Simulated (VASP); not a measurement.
Crystal: In2Pt (Damiaoite).

```xyz
3
Lattice="0.0000 3.1820 3.1820 3.1820 0.0000 3.1820 3.1820 3.1820 0.0000" Properties=species:S:1:pos:R:3 pbc="T T T"
Pt    0.0000    0.0000    0.0000
In    4.7730    4.7730    4.7730
In    1.5910    1.5910    1.5910
```

| Quantity | Value |
| --- | --- |
| Program | VASP 6.6.1 |
| Task | single point |
| Functional | PBE |
| Potentials or basis | VASP PAW PBE potentials, release 64 (Pt, In_d) |
| Cutoff | 520 eV |
| k mesh | 7 × 7 × 7 |
| Occupations | fermi-dirac, width 0.05 eV |
| Spin | no spin polarisation |

On this cell: pressure 5.6 GPa; largest force zero by symmetry; band gap on the k mesh none (metal or under the smearing width).

The same run follows on a disturbed copy (atoms moved at random, drawn with an rms of 0.05 Å):

```xyz
3
Lattice="0.0000 3.1820 3.1820 3.1820 0.0000 3.1820 3.1820 3.1820 0.0000" Properties=species:S:1:pos:R:3 pbc="T T T"
Pt    0.0748    0.0075    0.0209
In    4.7656    4.7820    4.7688
In    1.5159    1.5591    1.5626
```

Problem. What does the disturbed cell give?

Solution. The energy (extrapolated to zero smearing) moves by +27.9 meV/atom; pressure 6.4 GPa; largest force 1.135 eV/Å; band gap on the k mesh none (metal or under the smearing width).

Forces on the atoms (eV/Å):
```
Pt  -1.012 -0.268 -0.438
In   0.200 -0.131  0.054
In   0.812  0.399  0.384
```

Stress tensor (GPa, compression positive):
```
6.04 0.74 1.25
0.74 6.55 1.49
1.25 1.49 6.50
```

Time and hardware: of two timed runs behind this (PBE single point; inputs of 3 atoms), the shorter took 43 s of wall time and the longer 7 min, on one MPI rank of Intel Xeon Platinum 8375C (Ice Lake). Launch command: `mpirun -np 1 vasp_std > vasp.out`. The hosts were shared with other jobs, which can slow a run.
